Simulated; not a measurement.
**KCrO2 (R-3m): zero-pressure volume and bulk modulus with BLYP**

An exercise on one series of results from a longer session: the logs are not shown, and one member is left open.

Computed with an electronic-structure code (DFT BLYP with U = 3.7 eV on Cr 3d, scalar-relativistic, plane waves, PAW, unless a step's input says otherwise).

2 further runs of the same task are left out: 2 set aside as unsound or not needed. Runs told in other sessions of the task aren't counted.

### The structure to begin with

It takes space group R-3m (No. 166, trigonal). Conventional cell: a = 3.067 Å, b = 3.067 Å, c = 17.632 Å, α = 90.00°, β = 90.00°, γ = 120.00°. K (site symmetry -3m) is surrounded by 6 O at 2.61 Å. Cr (site symmetry -3m) has 6 O at 2.04 Å in its first shell of neighbours. O (site symmetry 3m) has 3 Cr at 2.04 Å and 3 K at 2.61 Å in its first shell of neighbours.

Structure file:

```cif
data_structure
_symmetry_space_group_name_H-M 'R-3m:H'
_symmetry_Int_Tables_number 166
_cell_length_a 3.0666
_cell_length_b 3.0666
_cell_length_c 17.6323
_cell_angle_alpha 90.000
_cell_angle_beta 90.000
_cell_angle_gamma 120.000
_cell_volume 143.60
loop_
_atom_site_label
_atom_site_type_symbol
_atom_site_symmetry_multiplicity
_atom_site_Wyckoff_symbol
_atom_site_fract_x
_atom_site_fract_y
_atom_site_fract_z
_atom_site_occupancy
K1 K 3 a 0.00000 0.00000 0.00000 1
Cr1 Cr 3 b 0.66667 0.33333 0.83333 1
O1 O 6 c 0.33333 0.66667 0.89103 1
```

At PBE+U (U_eff = 3.7 eV on Cr 3d), an earlier run found 5.73 GPa for this cell of 11.967 Å³/atom (10×10×10 mesh), gap on the mesh 3.00 eV, spin moments in the atoms' spheres Cr 2.54 μB. The cell is compressed at this level.

Set-up of the first run:

File input.yaml:

```yaml
crystal:
  lattice:
    - [1.5333019296, 0.8852522818, 5.8774181918]
    - [-1.5333019296, 0.8852522818, 5.8774181918]
    - [0.0, -1.7705045636, 5.8774181918]
  atoms:
    - { symbol: K, position: [0.0, 0.0, 0.0] }
    - { symbol: Cr, position: [0.5, 0.5, 0.5], spin: 2.8 }
    - { symbol: O, position: [0.2243634628, 0.2243634628, 0.2243634628] }
    - { symbol: O, position: [0.7756365372, 0.7756365372, 0.7756365372] }
basis:
  ecutwfc: 420
  ecutrho_ratio: 4
kpoints:
  mp_grid: { grid: [10, 10, 10] }
hamiltonian:
  xc: blyp
  hubbard: { sites: [{ species: Cr, l: d, u_eff: 3.7 }] }
scf:
  occupations: { method: gaussian, width: 0.05 }
  lower_state_search: "off"
output:
  forces: true
  stress: true
  eigenvalues: true
  populations: true
magnetization:
  spin_polarized: true
relax:
  f_tol: 0.02
  max_steps: 40
  cell: { stress_tol: 0.2, fix: [volume] }
checkpoint:
  read: start.run
  write: ck
  compress: false
  write_wavefunctions: false
  write_every: 100000
```

start.run holds the state of a PBE+U run on this cell.

Run with:

```sh
$ dft run input.yaml --threads 4 --pin off --max-ram 8192MiB --backend cpu --events-out ev --progress --plain --runs-dir out
```

Steps of the session up to this table: At the given cell; Stepping to 12.751 Å³/atom; Stepping to 12.940 Å³/atom; Volume × 0.98 of the new zero; Volume × 1.02 of the new zero; Volume × 0.96 of the new zero; Volume × 1.04 of the new zero.

One table of the session follows, with a row left open; its other results are not shown here.

It belongs to the step «Energy and pressure against volume». 

```
volume (Å³/atom)  energy (meV/atom)  pressure (GPa)
          12.423               7.46            4.74
          12.682                  ?               ?
          12.940               0.00            0.06
          13.199               1.55           -1.94
          13.458               6.13           -3.71
```

**Question.** Estimate the row for volume (Å³/atom) = 12.682.

Worked estimate for «energy (meV/atom)». A straight line through the neighbours (12.423, 7.46) and (12.940, 0.00) gives 7.46 + (0.00 − 7.46) × (12.682 − 12.423) / (12.940 − 12.423) = 3.72; a parabola fitted to 3 rows on both sides gives 1.96.

As computed: energy (meV/atom): 1.83; pressure (GPa): 2.28. In «energy (meV/atom)» the line misses by +1.89 and the parabola by +0.13.

Wall time of the runs with 4 atoms in the input, where recorded: PBE+U fixed-volume relaxation, 23 s; BLYP+U fixed-volume relaxation (7 runs), 20 to 31 s each. They ran on 4 threads of Arm Neoverse V1. This isn't a like-for-like benchmark. The hosts were shared, so the times are rough. The program was a development build.
